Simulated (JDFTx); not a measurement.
Crystal: LiBr.

```
CELL_PARAMETERS angstrom
0.00000 2.75065 2.75065
2.75065 0.00000 2.75065
2.75065 2.75065 0.00000
ATOMIC_POSITIONS crystal
Br 0.50000 0.50000 0.50000
Li 0.00000 0.00000 0.00000
```

Base run:

| Property | Result |
| --- | --- |
| Program | JDFTx 1.7.0 (patched build) |
| Functional | PBEsol |
| Potentials or basis | SG15-PBE-1.2 with smoothed tails |
| Cutoff | 1088 eV |
| Density cutoff | 8708 eV |
| k mesh | 6 × 6 × 6 |
| Occupations | fermi-dirac, width 0.05 eV |
| Spin | no spin polarisation |

Its results: band gap on the k mesh 4.69 eV, direct; pressure -1.1 GPa.

Task: The run is repeated on the same cell with these changes: functional from PBEsol to LDA. What comes out?

Result: Band gap on the k mesh 4.55 eV, direct; pressure -2.3 GPa.

LDA binds more tightly than PBEsol, so the same cell stands under less pressure.

Caveats: the empty levels aren't tightly converged; the potentials were made for another functional, which shifts forces and pressure.

Wall-clock times with 2 atoms in the input: LDA single point, 63 s; PBEsol single point, 64 s. They ran on one thread of Intel Xeon Platinum 8259CL (Skylake/Cascade Lake). The times give a sense of scale, and aren't a controlled comparison. The hosts were shared with other jobs, which can slow a run.
